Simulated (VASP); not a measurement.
SbAs:

```
Sb As
1.0
     2.03271    1.17359    3.71659
    -2.03271    1.17359    3.71659
     0.00000   -2.34718    3.71659
Sb As
1 1
Direct
  0.22910 0.22910 0.22910
  0.77090 0.77090 0.77090
```

The cell is a database's computed one.

```yaml
Program: VASP 6.6.1
Task: relaxation of cell and atoms
Functional: optB86b-vdW
Potentials_or_basis: VASP PAW PBE potentials, release 64 (Sb, As)
Cutoff: 600 eV
k_mesh: 12 × 12 × 10
Occupations: gaussian, width 0.03 eV
Spin: no spin polarisation
```

At the start: pressure 0.5 GPa; volume 26.60 Å³/atom.

Task: How do energy, volume and symmetry change on relaxing?

Result: Over 9 steps the energy falls by 5.9 meV/atom and the volume is 26.07 Å³/atom (-2.0 %); space group R3m (No. 160, to 0.05 Å).

Step by step:
```tsv
step	energy change (eV)	largest force (eV/Å)	pressure (GPa)	volume (Å³)
1	0.0000	0.2678	0.48	53.20
2	-0.0043	0.0483	-0.75	53.81
3	-0.0043	0.0683	-0.64	53.75
4	-0.0079	0.0356	-0.39	53.20
5	-0.0108	0.0176	0.16	52.18
6	-0.0116	0.0296	-0.07	52.24
7	-0.0116	0.0330	-0.14	52.26
8	-0.0117	0.0146	0.15	52.04
9	-0.0117	0.0059	0.03	52.13
```

Final structure:
```
Sb As
1.0
     2.04639    1.18148    3.59366
    -2.04639    1.18148    3.59366
     0.00000   -2.36297    3.59366
Sb As
1 1
Cartesian
  0.0000 0.0000 2.5083
  0.0000 0.0000 8.2726
```

Caveat: the PAW data sets were made with another functional, which shifts forces and pressure a little.

The optB86b-vdW cell relaxation behind this (2 atoms in its input) needed 9.8 min of wall time on one MPI rank of Intel Xeon 6975P-C (Granite Rapids). The command was `mpirun -np 1 vasp_std > vasp.out`. The host was shared with other jobs, which can slow a run.
